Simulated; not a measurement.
**Ta₂Sn₂O₇: ¹⁸¹Ta NMR of the central transition**

Cell: an entry of the Crystallography Open Database (COD), its atoms then relaxed with PBE in this cell.

```cif
data_structure
_symmetry_space_group_name_H-M 'P 1'
_symmetry_Int_Tables_number 1
_cell_length_a 7.4034
_cell_length_b 7.4034
_cell_length_c 7.4034
_cell_angle_alpha 60.000
_cell_angle_beta 60.000
_cell_angle_gamma 60.000
_cell_volume 286.93
loop_
_atom_site_label
_atom_site_type_symbol
_atom_site_fract_x
_atom_site_fract_y
_atom_site_fract_z
_atom_site_occupancy
Ta1 Ta 0.12500 0.12500 0.12500 1
Ta2 Ta 0.62500 0.12500 0.12500 1
Ta3 Ta 0.12500 0.12500 0.62500 1
Ta4 Ta 0.12500 0.62500 0.12500 1
Sn5 Sn 0.62500 0.62500 0.62500 1
Sn6 Sn 0.12500 0.62500 0.62500 1
Sn7 Sn 0.62500 0.62500 0.12500 1
Sn8 Sn 0.62500 0.12500 0.62500 1
O9 O 0.50000 0.50000 0.50000 1
O10 O 0.75000 0.75000 0.75000 1
O11 O 0.80876 0.19124 0.19124 1
O12 O 0.44124 0.05876 0.44124 1
O13 O 0.19124 0.80876 0.80876 1
O14 O 0.05876 0.44124 0.05876 1
O15 O 0.19124 0.80876 0.19124 1
O16 O 0.44124 0.44124 0.05876 1
O17 O 0.80876 0.19124 0.80876 1
O18 O 0.05876 0.05876 0.44124 1
O19 O 0.44124 0.05876 0.05876 1
O20 O 0.19124 0.19124 0.80876 1
O21 O 0.05876 0.44124 0.44124 1
O22 O 0.80876 0.80876 0.19124 1
```

Sites (sets of like atoms) are named by element and the number of their first atom in this list.

Level of theory: DFT, PBE, plane waves and PAW, scalar-relativistic, 420 eV cutoff, Γ-centred 4×4×4 k-points, Fermi–Dirac smearing 0.01 eV.

¹⁸¹Ta has I = 7/2 and Q = 3170 mb (Pyykkö 2018); at 28.2 T its Larmor frequency is ν₀ = 145.6 MHz (from the bare nuclear moment; shielding lowers the observed one by a per cent or two). Only the quadrupole interaction is simulated: positions count from each site's isotropic chemical shift, and shift anisotropy, dipolar and J coupling are left out.

Problem. Simulate the second-order pattern (static powder, Gaussian broadening 900 kHz) of site Ta (6 O at 1.98 Å).

Solution. The calculation gives C_Q = 415 MHz and η = 0.00, so ν_Q = 29.7 MHz and the centre of gravity lies at -20760 ppm (-3022 kHz).

(offset (kHz), height): (-11105.6, 2), (-10649.1, 19), (-10192.6, 71), (-9736.1, 100), (-9279.6, 80), (-8823.1, 61), (-8366.6, 51), (-7910.1, 45), (-7453.6, 41), (-6997.1, 39), (-6540.6, 36), (-6084.1, 35), (-5627.6, 34), (-5171.1, 32), (-4714.6, 31), (-4258.1, 31), (-3801.6, 30), (-3345.1, 30), (-2888.6, 29), (-2432.1, 29), (-1975.6, 29), (-1519.1, 29), (-1062.6, 29), (-606.1, 28), (-149.6, 27), (306.9, 24), (763.4, 23), (1219.9, 24), (1676.4, 25), (2132.9, 26), (2589.4, 27), (3045.9, 29), (3502.4, 32), (3958.9, 36), (4415.4, 43), (4871.9, 56), (5328.4, 71), (5784.9, 50), (6241.4, 13), (6697.9, 1)

An axis of threefold or higher order runs through Ta, so V_zz lies along it and η is zero.

With ν_Q/ν₀ up to 0.20, terms beyond second order are no longer negligible.

At this cell the PBE pressure is 12 GPa, so with PBE the cell would grow if it were relaxed. The entry's cell may itself be off. Without spin–orbit coupling the gradients at and beside Ta can be off by some per cent, at some sites by more. With these PAW files V_zz is typically within 2 to 3 % of all-electron values, but misses above 10 % occur on Ta.

The relaxation (4 steps) took 39 s of wall time (2.4 min of CPU time) and 1.2 GiB at its peak, on 4 threads of Arm Neoverse N1 (aarch64; 36 cores open to the job, memory cap 8.0 GiB, no GPU), a shared host with a load of 0.9 a core.
